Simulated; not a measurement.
**Bi₂Pt: strain energy, fitted**

Bi₂Pt, P-3m1, a = 4.027 Å, c = 5.606 Å. The structure is a Materials Project entry; whether it is the stable form wasn't checked. The program: PBEsol, PAW, 420 eV, Γ-centred 12×12×8 mesh on 3 atoms, Gaussian smearing 0.10 eV; no spin polarisation. Series: biaxial strain in the a-b plane, c and atoms relaxed; x is the strain in per cent. y is the free energy over the unstrained cell, V0 = 26.240 Å³/atom.

```tsv
x (%)	y (meV/atom)
-3.0	?
-2.0	3.33
-1.0	0.76
0.0	0.00
1.0	0.53
2.0	1.60
3.0	3.26
```

**Question.** Fit y = c2 x² + c3 x³ to the other rows, turn c2 into a modulus, and predict the missing energy.

**Answer.** Least squares on the rows shown. y = 0.6362 x² − 0.09389 x³. In eV per unit strain² c2 is 6.362; M is the biaxial modulus (E = M V0 ε²): 6.362 × 160.2 / (26.240) = 39 GPa. With a term in x⁴ added, the coefficient of x² becomes 0.5748, 10 % less, which shows how far this figure hangs on the form. At x = -3.0 the fit asked for gives 8.26 meV/atom. The run gave 7.81 meV/atom, so the fit is 0.45 meV/atom too high, 5.8 % of the span of the series, against an rms of 0.09 meV/atom on the fitted rows. The row lies outside the fitted range. With a term in x⁴ added, a fit to the same known rows predicts 9.01 meV/atom, further off still.

Spin–orbit coupling is left out, which can shift energies with elements as heavy as these.

Wall time of the runs with 3 atoms in the input, where recorded: PBEsol single point, 11 s; PBEsol cell relaxation (6 runs), 59 to 79 s each. They ran on one thread (processor not recorded). Each time covers all that its run computed. The program was a development build.
